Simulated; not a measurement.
Level of theory: DFT PBE, scalar-relativistic, plane waves, PAW. Settings: cutoff 420 eV, Γ-centred meshes spaced at most about 0.3 Å⁻¹, and about 0.25 Å⁻¹ or finer for metals (2π included), Gaussian smearing. Cells run with spin keep no moment; the others have no spin polarisation.

These are static total energies at zero pressure.

Question: Order these relaxed structures of NbTe2 by energy, lowest first, with the energy over the lowest of them.
A.

```
CELL_PARAMETERS angstrom
5.33687 0.00000 0.00000
-2.66844 4.62187 0.00000
0.00000 0.00000 6.28726
ATOMIC_POSITIONS crystal
Nb 0.00000 0.00000 0.18945
Nb 0.00000 0.00000 0.81055
Te 0.33333 0.66667 0.25039
Te 0.66667 0.33333 0.25039
Te 0.66667 0.33333 0.74960
Te 0.33333 0.66667 0.74960
```

B.

```
CELL_PARAMETERS angstrom
3.68408 0.00000 0.00000
-1.84204 3.19050 0.00000
0.00000 0.00000 7.31009
ATOMIC_POSITIONS crystal
Nb 0.00000 0.00000 0.00000
Te 0.66667 0.33333 0.74797
Te 0.33333 0.66667 0.25203
```

Answer: B (0 meV/atom), A (653 meV/atom). Forms: B cadmium iodide type, P-3m1; A P6/mmm. Counting Te atoms around Nb (those within 1.25 times the shortest such distance or 1.15 times the sum of covalent radii): B has Nb 6; A has Nb 6. Origin: A, invented; B, reached from a Materials Project cell. Shaken at random and relaxed again, B came back. The lowest form computed isn't among them: it has space group C2/m (No. 12), 27.6 Å³/atom, is reached from a cell as deposited in COD and lies 36 meV/atom below the best shown.

No dispersion correction is applied, so the spacing and binding between layers, chains or molecules are poorly described (P-3m1), and this can change margins and order among such cells. These runs have no spin–orbit coupling, which can matter for Te. Cells without such a test can be saddle points. Some structure types and database cells were kept out of the candidates from the start, so a known form may be missing.
